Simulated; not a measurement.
An input and the part of its output that reports the observables at the nuclei.

The start is a structure deposited in the COD.

```yaml
crystal:
  lattice:
    - [9.39, 0.0, 0.0]
    - [0.0, 2.833, 0.0]
    - [0.0, 0.0, 4.374]
  atoms:
    - { symbol: Al, position: [0.8558, 0.25, 0.0452] }
    - { symbol: Al, position: [0.1442, 0.75, 0.9548] }
    - { symbol: Al, position: [0.6442, 0.75, 0.5452] }
    - { symbol: Al, position: [0.3558, 0.25, 0.4548] }
    - { symbol: H, position: [0.1, 0.25, 0.4] }
    - { symbol: H, position: [0.9, 0.75, 0.6] }
    - { symbol: H, position: [0.4, 0.75, 0.9] }
    - { symbol: H, position: [0.6, 0.25, 0.1] }
    - { symbol: O, position: [0.1994, 0.25, 0.7104] }
    - { symbol: O, position: [0.8006, 0.75, 0.2896] }
    - { symbol: O, position: [0.3006, 0.75, 0.2104] }
    - { symbol: O, position: [0.6994, 0.25, 0.7896] }
    - { symbol: O, position: [0.0536, 0.25, 0.199] }
    - { symbol: O, position: [0.9464, 0.75, 0.801] }
    - { symbol: O, position: [0.4464, 0.75, 0.699] }
    - { symbol: O, position: [0.5536, 0.25, 0.301] }
kpoints:
  mp_grid: { grid: [3, 8, 6] }
scf:
  occupations: { method: fermi_dirac, width: 0.02 }
hamiltonian:
  xc: pbe
  pseudopotentials: { kind: paw }
output:
  forces: true
  stress: true
  populations: true
  efg:
    quadrupole_moments_barn: { Al: 0.1466, H: 0.00285783, O: -0.02558 }
    contact_densities: true
relax:
  f_tol: 0.02
  max_steps: 60
```

```sh
dft run input.yaml --threads 1 --pin off --max-ram 2560MiB --backend cpu --events-out ev --progress --plain --runs-dir out
```

The run relaxes the ions first, and the block belongs to the relaxed positions.

Of the output, the block on the nuclei alone is shown; the set-up, the SCF iterations, energies, forces and stress are cut. One atom of each set with nearly equal values is shown.

```
--- PAW observables at the nuclei: V_zz in 10²¹ V/m², potentials from the cell's mean, atoms counted from 1 ---
  atom   1  Al V_zz =    +0.697235   η = 0.7092   by run symmetry: allowed   C_q = +2.4715 MHz
            electrostatic potential = -1229.649942 V   contact ρ = 10078.421809 e/Å³
  atom   5  H  V_zz =    +2.266812   η = 0.0243   by run symmetry: allowed   C_q = +0.1566 MHz
            electrostatic potential = -40.566713 V   contact ρ = 2.652263 e/Å³
  atom   9  O  V_zz =    -2.712805   η = 0.5740   by run symmetry: allowed   C_q = +1.6779 MHz
            electrostatic potential = -623.799192 V   contact ρ = 2154.438941 e/Å³
  atom  13  O  V_zz =    +7.638362   η = 0.1264   by run symmetry: allowed   C_q = -4.7245 MHz
            electrostatic potential = -622.840362 V   contact ρ = 2154.150893 e/Å³
```

The relaxation (7 steps) took 53 s of wall time (53 s of CPU time) and 0.46 GiB at its peak, on 1 thread of Arm Neoverse V2 (aarch64; 8 cores open to the job, memory cap 2.5 GiB, no GPU), a shared host with a load of 0.4 a core.

At this cell the PBE pressure is 7 GPa, so with PBE the cell would grow if it were relaxed.
